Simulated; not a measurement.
Runs of the program on BaCo2As2. It takes space group I4/mmm (No. 139, tetragonal). Conventional cell: a = 4.002 Å, b = 4.002 Å, c = 12.391 Å, α = 90.00°, β = 90.00°, γ = 90.00°. Ba (site symmetry 4/mmm) is surrounded by 8 As at 3.43 Å and 8 Co at 3.69 Å. Around As (site symmetry 4mm) lie 4 Co at 2.31 Å. Co (site symmetry -4m2) has 4 As at 2.31 Å as nearest neighbours. The cell is a database's computed one.

```tsv
task	level	spin	cell	k mesh	smearing	points for each segment of the path	gap on the mesh (eV)	pressure (GPa)	moment (μB)	largest force (eV/Å)
band structure	PBE	collinear, ferromagnetic start	as given	9 × 9 × 9	fermi-dirac 0.05 eV	14	none	(c)	1.11	0.56
single point	PBE	collinear, ferromagnetic start	as given	9 × 9 × 9	gaussian 0.011 eV	-	none	1.2	1.08	0.56
relaxation of cell and atoms	PBE	collinear, ferromagnetic start	relaxed	9 × 9 × 9	fermi-dirac 0.05 eV	-	-	0.0	0.99	-
band structure	LDA	collinear, ferromagnetic start	as given	9 × 9 × 9	fermi-dirac 0.05 eV	14	none	-6.2	1.04	0.01
band structure	LDA	non-collinear, ferromagnetic start, SOC	as given	7 × 7 × 7	fermi-dirac 0.05 eV	14	none	-6.2	(b)	0.02
band structure	PBE	non-collinear, ferromagnetic start, SOC	as given	7 × 7 × 7	fermi-dirac 0.05 eV	14	none	1.2	(a)	0.58
```

Alike in all rows: potentials or basis built-in PAW; cutoff (eV) 420.

Estimate the missing entries.

(a) 1.06; (b) 0.94; (c) 1.3.

Caveats: spin-orbit coupling is left out, which moves the levels of the heavy elements (some runs); the PAW data sets come from PBE, with cores solved anew for the run's functional, which leaves a small shift of forces and pressure (some runs); the thresholds are loose for stress (some runs); the plane-wave basis is chosen anew once the cell has moved, so the energies of steps on either side of that aren't comparable (some runs).

A k mesh can miss the band edges, and rows without SOC leave out spin-orbit coupling on As, Ba.

A gap of «none» marks a metal or a gap under the smearing width.

Wall time of the runs with 5 atoms in the input: PBE single point, 12 s; PBE band structure, 15 s; PBE cell relaxation, 44 s; LDA band structure, 59 s; PBE band structure with spin-orbit coupling, 98 s; LDA band structure with spin-orbit coupling, 3.5 min. They ran on 2 threads of AMD EPYC 9R45 (Zen 5) or Intel Xeon Platinum 8375C (Ice Lake). Launch command: `dft run input.yaml --threads 2 --pin off --max-ram 5632MiB --backend cpu --events-out ev --progress --plain --runs-dir out`. Each time covers all that its run computed. The hosts were shared with other jobs. The program was a development build.
